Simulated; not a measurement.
GaF3: where the heat goes in a short trajectory

Level of theory: DFT PBE, scalar-relativistic, plane waves, PAW. Cutoff 420 eV, shifted (0.5, 0.5, 0.5 steps) 2×2×2 k-points, Fermi–Dirac smearing of 0.039 eV. The mesh is coarse. No spin polarisation.

16 atoms start on the lattice sites below (V = 190.3 Å³, 1.01 times the source cell's; static pressure 5.99 GPa, largest force component 0.21 eV/Å) with velocities drawn for 450 K; Langevin thermostat aiming at the same temperature, fixed cell, 80 steps of 2 fs.

```
Ga F
1.0
    -2.51433   -4.35494    0.00000
    -2.51433    1.45165    4.34439
    -5.02865    2.90329   -4.34439
Ga F
4 12
Cartesian
  -2.5143 -1.4516 2.1722
  -2.5143 1.4516 -2.1722
  -5.0287 0.0000 0.0000
  0.0000 0.0000 0.0000
  -6.5562 0.2574 -1.0861
  -1.5276 0.2574 -1.0861
  -7.0021 2.9033 -1.0861
  -4.4878 -1.4516 -1.0861
  -4.0419 -1.7091 3.2583
  -4.0419 1.1942 -1.0861
  -3.5011 -0.2574 1.0861
  -6.0154 -1.7091 -3.2583
  -3.0552 -2.9033 1.0861
  -5.5695 1.4516 1.0861
  -6.0154 1.7091 -3.2583
  -6.0154 -1.1942 1.0861
```

| t (fs) | T (K) | kinetic energy (meV/atom) | potential energy over the first frame (meV/atom) | P with the kinetic part (GPa) |
| --- | --- | --- | --- | --- |
| 0.0 | 422 | 54.5 | 0.0 | 6.48 |
| 10.0 | 345 | 44.6 | 18.5 | 7.56 |
| 20.0 | 382 | 49.4 | 26.7 | 6.65 |
| 30.0 | 509 | 65.8 | 23.6 | 4.73 |
| 40.0 | 425 | 54.9 | 40.6 | 4.72 |
| 50.0 | 326 | 42.2 | 40.4 | 3.71 |
| 60.0 | 435 | 56.2 | 38.5 | 3.32 |
| 70.0 | 270 | 34.9 | 55.1 | 3.52 |
| 80.0 | 415 | 53.6 | 49.9 | 2.97 |
| 90.0 | 462 | 59.7 | 50.1 | 2.58 |
| 100.0 | 442 | 57.1 | 41.0 | 2.89 |
| 110.0 | 431 | 55.8 | 47.6 | 3.88 |
| 120.0 | 380 | 49.2 | 59.4 | 5.07 |
| 130.0 | 611 | 79.0 | 52.9 | 6.16 |
| 140.0 | 457 | 59.1 | 38.5 | 6.26 |
| 150.0 | 497 | 64.3 | 37.4 | 6.19 |
| 160.0 | 332 | 43.0 | 61.6 | 7.44 |

T counts 3N degrees of freedom. Means over every step of the second half, not only the rows shown: T = 459 K, kinetic energy 59.3 meV/atom, potential energy 48.0 meV/atom, P = 4.77 GPa.

Task: Does the potential energy follow equipartition for harmonic vibrations?

Result: In a harmonic crystal each vibration holds as much potential as kinetic energy on average; T is counted on all 3N degrees of freedom here, and the thermostat also drives the centre of mass, which has no potential energy, so the share is (N − 1)/N of the kinetic energy, 55.6 meV/atom. The run has 48.0, a ratio of 0.86. That is near one, as for a crystal vibrating about its sites. So short a run gives a rough mean.

Task: Split the rise of pressure into the kinetic part and the rest. Can a thermal Grüneisen parameter be estimated?

Result: The program counts the kinetic part as N k_B T/V = 0.53 GPa. The pressure lies -1.22 GPa over the static one in all, so the forces add -1.75 GPa. For a harmonic mode with ω ∝ V^(−γ) and an amplitude that scales with the cell, the forces add (2γ − 2/3)U/V, which needs no equipartition; when U equals the kinetic energy K, this and the kinetic part 2K/(3V) sum to the Mie–Grüneisen γE_th/V. With U = N × 48.0 meV, γ = 1/3 + V ΔP_forces/(2U) = -1.02, for harmonic vibrations a mean over the modes weighted by their potential energy, for uniform scaling of the cell (in a layered or otherwise anisotropic crystal this differs from γ under hydrostatic pressure). Most solids fall between 1 and 3, and tetrahedral, framework and layered ones often lower; anharmonic motion and pressure swings in a cell of 16 atoms make this value uncertain by tenths or more. The mean pressure differs by 3.0 GPa between the two halves of this window, worth 2.3 in γ, so slow motion isn't averaged out and the value is a rough guess.

Cost: 1 run of about 9.1 core-minutes (earlier runs that led there not counted), on Arm Neoverse V1 (shared hosts).